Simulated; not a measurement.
The system is FeAs2 (Lollingite).

```
CELL_PARAMETERS angstrom
5.30120 0.00000 0.00000
0.00000 5.98580 0.00000
0.00000 0.00000 2.88220
ATOMIC_POSITIONS crystal
As 0.32370 0.86240 0.50000
As 0.67630 0.13760 0.50000
As 0.82370 0.63760 0.00000
As 0.17630 0.36240 0.00000
Fe 0.50000 0.50000 0.50000
Fe 0.00000 0.00000 0.00000
```

Base run:

```yaml
Program: an electronic-structure code
Functional: PBE
Potentials_or_basis: built-in PAW
Cutoff: "420 eV (not typed: the program's choice for these potentials)"
k_mesh: 4 × 4 × 8
Occupations: fermi-dirac, width 0.05 eV
Spin: collinear spin, ferromagnetic start
Starting_moments: "[0.0, 0.0, 0.0, 0.0, 0.75, 0.75] μB"
Fixed_moment: 1.5 μB
```

Its results: pressure 2.6 GPa; site moments As -0.03; Fe +0.85 μB; largest force 0.327 eV/Å.

Task: After a change of settings the same cell gave: pressure 45.5 GPa; site moments As +0.52; Fe +3.52 μB; largest force 0.766 eV/Å. Which change was it?
A. fixed moment from 1.5 μB to 4.5 μB; moments at the start from [0.0, 0.0, 0.0, 0.0, 0.75, 0.75] to [0.0, 0.0, 0.0, 0.0, 2.25, 2.25]
B. fixed moment from 1.5 μB to 6 μB; moments at the start from [0.0, 0.0, 0.0, 0.0, 0.75, 0.75] to [0.0, 0.0, 0.0, 0.0, 3.0, 3.0]
C. fixed moment from 1.5 μB to 12 μB; moments at the start from [0.0, 0.0, 0.0, 0.0, 0.75, 0.75] to [0.0, 0.0, 0.0, 0.0, 6.0, 6.0]
D. fixed moment from 1.5 μB to 3 μB; moments at the start from [0.0, 0.0, 0.0, 0.0, 0.75, 0.75] to [0.0, 0.0, 0.0, 0.0, 1.5, 1.5]

Result: C.

Caveats: the total moment is fixed, so each spin has its own Fermi level; only a ferromagnetic start was run, and an antiferromagnetic order may lie lower in energy; the thresholds are loose for stress; the pressure on the cell as given is tens of GPa (some runs).

Time and hardware: 7 timed runs behind this (PBE single point; inputs of 6 atoms) needed 12 to 21 s of wall time each (median 17 s), on 2 threads of Intel Xeon Platinum 8488C (Sapphire Rapids). Launch command: `dft run input.yaml --threads 2 --pin off --max-ram 5632MiB --backend cpu --events-out ev --progress --plain --runs-dir out`. The hosts were shared, and the program was a development build.
